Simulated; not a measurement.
MnBr2:

```
Br Mn
1.0
     1.93725    1.11847    6.60320
    -1.93725    1.11847    6.60320
     0.00000   -2.23694    6.60320
Br Mn
2 1
Direct
  0.25739 0.25739 0.25739
  0.74261 0.74261 0.74261
  0.00000 0.00000 0.00000
```

The cell comes from a database or a generator and needn't be the stable form of this composition.

Program: an electronic-structure code. Alike in all runs: task band structure; potentials or basis built-in PAW; spin collinear, ferromagnetic start; cell as given; k mesh 8 × 8 × 8; cutoff (eV) 500; smearing fermi-dirac 0.05 eV.

Problem. Order these runs on this cell by their band gap on the k mesh, lowest first.
A. level r2SCAN+U; U Mn d U = 1 eV; hubbard projectors ortho-atomic (the default); double counting fll (the default)
B. level r2SCAN+U; U Mn d U = 3 eV; hubbard projectors ortho-atomic (the default); double counting fll (the default)
C. level r2SCAN
D. level r2SCAN+U; U Mn d U = 2 eV; hubbard projectors ortho-atomic (the default); double counting fll (the default)
E. level r2SCAN+U; U Mn d U = 8 eV; hubbard projectors ortho-atomic (the default); double counting fll (the default)

Solution. C (2.60 eV), A (3.13 eV), D (3.62 eV), B (4.02 eV), E (4.25 eV).

Caveats: the magnetic or orbital state may not be the lowest.

Runs at the PBE level aren't shown here.

Wall time of the runs with 3 atoms in the input: r2SCAN+U band structure (4 runs), 32 to 36 s each; r2SCAN band structure, 42 s. They ran on 2 threads of Intel Xeon Platinum 8259CL (Skylake/Cascade Lake). This isn't a like-for-like benchmark. The hosts were shared with other jobs. The program was a development build.
